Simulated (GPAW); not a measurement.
Here is a GPAW 26.7.0 calculation.

File run.py:

```python
from ase import Atoms
from ase.dft.bandgap import bandgap
from ase.io import write
from ase.units import GPa
from gpaw import GPAW, PW, setup_paths

setup_paths.insert(0, '.')

atoms = Atoms(['Mo', 'Co', 'Co', 'Co'],
              cell=[[3.5626663367, 0.0, 0.0],
                    [0.0, 3.5626663367, 0.0],
                    [0.0, 0.0, 3.5626663367]],
              scaled_positions=[[0.0, 0.0, 0.0],
                                [0.0, 0.5, 0.5],
                                [0.5, 0.0, 0.5],
                                [0.5, 0.5, 0.0]],
              pbc=True)
atoms.set_initial_magnetic_moments([1.0, 2.0, 2.0, 2.0])

calc = GPAW(mode=PW(600),
            xc='PBEsol',
            kpts={'size': (8, 8, 8), 'gamma': True},
            occupations={'name': 'fermi-dirac', 'width': 0.05},
            nbands=40,
            convergence={'density': 1e-05, 'energy': 1e-05},
            maxiter=150,
            txt='gpaw.txt')
atoms.calc = calc
energy = atoms.get_potential_energy()
forces = atoms.get_forces()
stress = atoms.get_stress()
calc.write('gs.gpw')
write('result.traj', atoms)
print(f'Energy: {energy:.6f} eV')
print('Forces (eV/A):')
print(forces.round(4))
print('Stress (GPa):', (stress / GPa).round(3))
print('Moments:', calc.get_magnetic_moments().round(3))
print('Fermi level:', round(calc.get_fermi_level(), 4), 'eV')
print(f'Gap: {bandgap(calc)[0]:.4f} eV, direct: {bandgap(calc, direct=True)[0]:.4f} eV')

path = atoms.cell.bandpath('GXMGRX,MR', npoints=60, eps=1e-4)
bs_calc = calc.fixed_density(kpts=path, symmetry='off', nbands=56,
                             convergence={'bands': 'CBM+6.0', 'eigenstates': 1e-6}, txt='bands.txt')
bs = bs_calc.band_structure()
bs.write('bs.json')
print(f'Gap on the path: {bandgap(bs_calc)[0]:.4f} eV')
```

Potentials or basis: PAW data sets generated in the run's folder for this functional, pw.

Command:

```sh
$ gpaw-setup -f PBEsol Co Mo
$ OMP_NUM_THREADS=1 python run.py
```

(1) Predict the site moments.

(2) What does it give for the pressure?

(3) Estimate the net moment.

(4) What does it give for the band gap along the path?

Answers

(1) Mo -0.09; Co +0.21 μB.

(2) -4.7 GPa.

(3) 0.49 μB per cell.

(4) none (metal or under the smearing width).

Cost: the PBEsol band structure behind this (4 atoms in its input) took 4.6 min of wall time on one thread of Arm Neoverse V1. The host was shared, so the time is rough.
